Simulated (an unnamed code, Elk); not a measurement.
# Core levels of CuCl

```
Cu Cl
1.0
     0.00000    2.55590    2.55590
     2.55590    0.00000    2.55590
     2.55590    2.55590    0.00000
Cu Cl
1 1
Direct
  0.00000 0.00000 0.00000
  0.50000 0.50000 0.50000
```

Atoms are numbered in the order listed.

Structure from Materials Project entry mp-571386 (possibly hypothetical), not relaxed further.

All numbers below come from DFT, PBE, all-electron APW+lo, Dirac cores, scalar-relativistic bands in Elk 11.2.3 with local patches.

Numerical set-up: a Γ-centred 8×8×8 k mesh, Fermi–Dirac smearing of 0.0136 eV, R·Kmax = 8 on the mean sphere radius, lmax = 10, no spin polarisation; Elk's stock basis has no local orbital for empty d or f shells, so empty levels can lie too high; the unnamed code's LAPW agrees with Elk's plain run of this crystal within 0.15 eV in the gap (where the two part, Elk's levels and gaps are left out).

Levels are Kohn–Sham eigenvalues in eV below the valence-band top. Cores are solved by the Dirac equation on point nuclei, without Breit or QED terms; the bands are scalar-relativistic. These are initial-state values: measured binding energies are usually larger (except deep s levels of the heaviest atoms), while splittings and shifts carry over better.

Cu1 (sphere radius 2.32 bohr, 27.89 e inside): 1s 8845.4, 2s 1058.46, 2p1/2 926.75, 2p3/2 906.26, 3s 110.98
Cl2 (sphere radius 2.12 bohr, 15.44 e inside): 1s 2746.0, 2s 247.62, 2p1/2 187.68, 2p3/2 185.98

(1) What are the spin–orbit splittings of the core shells of Cl2?

Shifts from these values (positive: deeper below the valence-band top) under changes of the run:

```tsv
change	Cu1 1s (eV)	Cu1 3s (eV)	Cl2 1s (eV)	Cl2 2p3/2 (eV)
functional PBEsol	-8.15	-0.28	-4.38	-0.13
volume scaled by 0.95	+0.13	+0.15	+0.14	+0.15
```

## Answers

(1) 2p 1.7 eV.

Wall-clock with 2 atoms in the input: unnamed code, 7.1 s, on one thread (processor not recorded). Time covers all that its run computed. The unnamed code was a development build.
